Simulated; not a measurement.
Property card for NaMgF$_{3}$

These are results of an electronic-structure code, DFT PBE, scalar-relativistic, plane waves, PAW, not measurements.

Settings: cutoff 420 eV, Γ-centred mesh 6×6×6 on the computed 5-atom cell, Gaussian smearing of 0.02 eV; no spin polarisation.

The structure is relaxed at this level of theory with its symmetry kept.

```cif
data_structure
_symmetry_space_group_name_H-M 'P 1'
_symmetry_Int_Tables_number 1
_cell_length_a 3.9546
_cell_length_b 3.9546
_cell_length_c 3.9546
_cell_angle_alpha 90.000
_cell_angle_beta 90.000
_cell_angle_gamma 90.000
_cell_volume 61.85
loop_
_atom_site_label
_atom_site_type_symbol
_atom_site_fract_x
_atom_site_fract_y
_atom_site_fract_z
_atom_site_occupancy
Na1 Na 0.00000 0.00000 0.00000 1
Mg1 Mg 0.50000 0.50000 0.50000 1
F1 F 0.50000 0.50000 0.00000 1
F2 F 0.00000 0.50000 0.50000 1
F3 F 0.50000 0.00000 0.50000 1
```

| Quantity | Value |
| --- | --- |
| Space group | Pm-3m (No. 221) |
| Volume per atom | 83.5 bohr³ |
| Formation energy from the elements' standard states (uncorrected) | -3.183 eV/atom |
| Kohn–Sham band gap | 5.92 eV, indirect from R to Γ |
| Löwdin character of the top 1 eV of the valence band | F 2p 99 % |
| Löwdin character of the lowest 1 eV of the conduction band | Na 3s 64 %, F 2s 17 %, Mg 3s 14 % |
| Electron masses at the edge by Cartesian direction of the standard setting (m_e; degenerate bands sorted by energy; no spin-orbit coupling) | x: 0.55; y: 0.55; z: 0.55 |
| Hole masses at the edge by Cartesian direction of the standard setting (m_e; degenerate bands sorted by energy; no spin-orbit coupling) | x: over 30, 1.8, 1.8; y: over 30, 1.8, 1.8; z: over 30, 1.8, 1.8 |
| Bulk modulus | 69 GPa |
| Its pressure derivative | 4.3 |
| Electronic dielectric constant xx, yy, zz of the standard setting (independent particles) | 2.0, 2.0, 2.0 |
| Bader charges (e) | Na (1 in the cell) 0.92, Mg (1 in the cell) 1.77, F (3 in the cell) -0.90 |

Symmetry holds off the tilts and polar distortions that many cubic perovskites undergo.

Cost: 12 runs of about 1.4 core-minutes in all, on Arm Neoverse V2 (shared hosts).